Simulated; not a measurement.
## NbRh: equation of state with PBEsol

Crystal: NbRh.

```xyz
4
Lattice="4.5100 0.0000 0.0000 0.0000 2.8130 0.0000 0.0000 0.0000 4.8080" Properties=species:S:1:pos:R:3 pbc="T T T"
Rh    3.3825    1.4065    1.5770
Rh    1.1275    1.4065    3.2310
Nb    3.3825    0.0000    3.9329
Nb    1.1275    0.0000    0.8751
```

```yaml
Program: an electronic-structure code
Task: equation of state
Functional: PBEsol
Potentials_or_basis: built-in PAW
Cutoff: 420 eV
Density_cutoff: 1680 eV
k_mesh: 6 × 9 × 6
Occupations: fermi-dirac, width 0.05 eV
Spin: no spin polarisation
```

```json
{
  "Equilibrium volume": "15.35 Å³/atom",
  "Bulk modulus at fixed shape and positions": "242 GPa",
  "Pressure derivative of the bulk modulus": "4.4"
}
```

Energy against volume, from the lowest point:
| volume (Å³/atom) | energy (meV/atom) |
| --- | --- |
| 14.334 | 57.09 |
| 14.639 | 26.68 |
| 14.944 | 8.05 |
| 15.249 | 0.00 |
| 15.554 | 1.45 |
| 15.859 | 11.43 |
| 16.164 | 29.06 |

All runs of the series together: 29 s on 2 threads of Arm Neoverse V2, with other jobs on the host.

Caveat: the cell was scaled at fixed shape and fractional positions, which overstates the stiffness of a crystal with free parameters, most of all of layers and chains.
